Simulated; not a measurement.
## VSe2: the effect of fixed moment

The system is VSe2.

```
Se V
1.0
     3.35500    0.00000    0.00000
    -1.67750    2.90552    0.00000
     0.00000    0.00000    6.13400
Se V
2 1
Cartesian
  1.6775 0.9685 4.6005
  0.0000 1.9370 1.5335
  0.0000 0.0000 0.0000
```

Alike in all runs:

```yaml
Program: an electronic-structure code
Task: single point
Functional: PBEsol
Potentials_or_basis: built-in PAW
Cutoff: "420 eV (not typed: the program's choice for these potentials)"
k_mesh: 8 × 8 × 4
Occupations: fermi-dirac, width 0.05 eV
```

Q: One run gave: energy over the lowest run 12.5 meV/atom; pressure -0.7 GPa; largest force 0.12 eV/Å. Which fixed moment did it use?
A. 2.5
B. 1
C. 4
D. 2
E. 0.5

A: B.

```csv
fixed moment,spin,starting moments,energy over the lowest run (meV/atom),pressure (GPa),largest force (eV/Å)
0,"collinear spin, program default start",-,3.7,-2.3,0.14
0.5,"collinear spin, ferromagnetic start","[0.0, 0.0, 0.5] μB",0.0,-1.8,0.14
1,"collinear spin, ferromagnetic start","[0.0, 0.0, 1.0] μB",12.5,-0.7,0.12
1.5,"collinear spin, ferromagnetic start","[0.0, 0.0, 1.5] μB",76.2,0.7,0.27
2,"collinear spin, ferromagnetic start","[0.0, 0.0, 2.0] μB",190.7,2.0,0.46
2.5,"collinear spin, ferromagnetic start","[0.0, 0.0, 2.5] μB",335.2,3.5,0.57
3,"collinear spin, ferromagnetic start","[0.0, 0.0, 3.0] μB",516.7,5.4,0.65
4,"collinear spin, ferromagnetic start","[0.0, 0.0, 4.0] μB",944.0,10.0,1.32
```

Caveats: this functional lacks dispersion, which binds the layers, so the pressure and a relaxed spacing across them are unreliable; the total moment is fixed, so each spin has its own Fermi level; the PAW data sets come from PBE, with cores solved anew for the run's functional, which leaves a small shift of forces and pressure; the thresholds are loose for stress; forces of over 1 eV/Å show positions far from the minimum, so gaps and moduli don't describe the material at rest (some runs).

Time and hardware: 8 timed runs behind this (PBEsol single point; inputs of 3 atoms) took 3.8 to 5.7 s of wall time each (median 5 s), on 2 threads of Arm Neoverse V1. Launch command: `dft run input.yaml --threads 2 --pin off --max-ram 5632MiB --backend cpu --events-out ev --progress --plain --runs-dir out`. The hosts were shared, so the times are rough. The program was a development build.
